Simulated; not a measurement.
Two structures of MgH2 were relaxed with r2SCAN in a PAW code, without spin polarisation or spin-orbit coupling; one or both may be hypothetical.

- rutile (P4_2/mnm): it is tetragonal, P4_2/mnm (No. 136); a = 4.485 Å, c = 2.996 Å in the conventional setting, 10.05 Å³ an atom. Around Mg lie 6 H at 1.93–1.94 Å; around H lie 3 Mg at 1.93–1.94 Å.
- Pbca: space group Pbca (No. 61), orthorhombic; a = 4.742 Å, b = 9.294 Å, c = 4.869 Å in the conventional setting, 8.94 Å³ an atom. Mg is surrounded by 7 H at 1.90–2.16 Å; H is surrounded by 4 Mg at 1.99–2.16 Å; H is surrounded by 3 Mg at 1.90–2.05 Å.

The second lies 47 meV an atom above the first.

Q: Which of the two does pressure favour?

A: The denser one, Pbca: its volume is smaller by 10.05 − 8.94 = 1.11 Å³ an atom (11.0 %), so its enthalpy H = E + PV rises more slowly.

Q: Estimate the pressure at which their enthalpies meet, taking both as rigid.

A: P ≈ ΔE/ΔV = 47 meV/1.11 Å³ = 42.3 meV/Å³, and 1 meV/Å³ is 0.16022 GPa: P ≈ 6.8 GPa. It is an estimate: the open phase usually compresses more, which shrinks ΔV and raises the pressure, and barriers, vibrations and other phases are left out.

Q: What does the energy difference amount to in temperature?

A: ΔE/k_B = 47/0.08617 = 545 K, or 1.8 times k_B T at 300 K (a scale, not a transition temperature); as a molar quantity, 4.5 kJ per mole of atoms.

Time and hardware: 9 timed runs behind this (inputs of 6 to 24 atoms) took 1.5 to 43 s of wall time each (median 11 s), on 4 threads of AMD EPYC 7R13 (Zen 3) or Arm Neoverse V1, plus one NVIDIA H100 GPU for 4 of the runs. The hosts were shared with other jobs. The program was a development build.
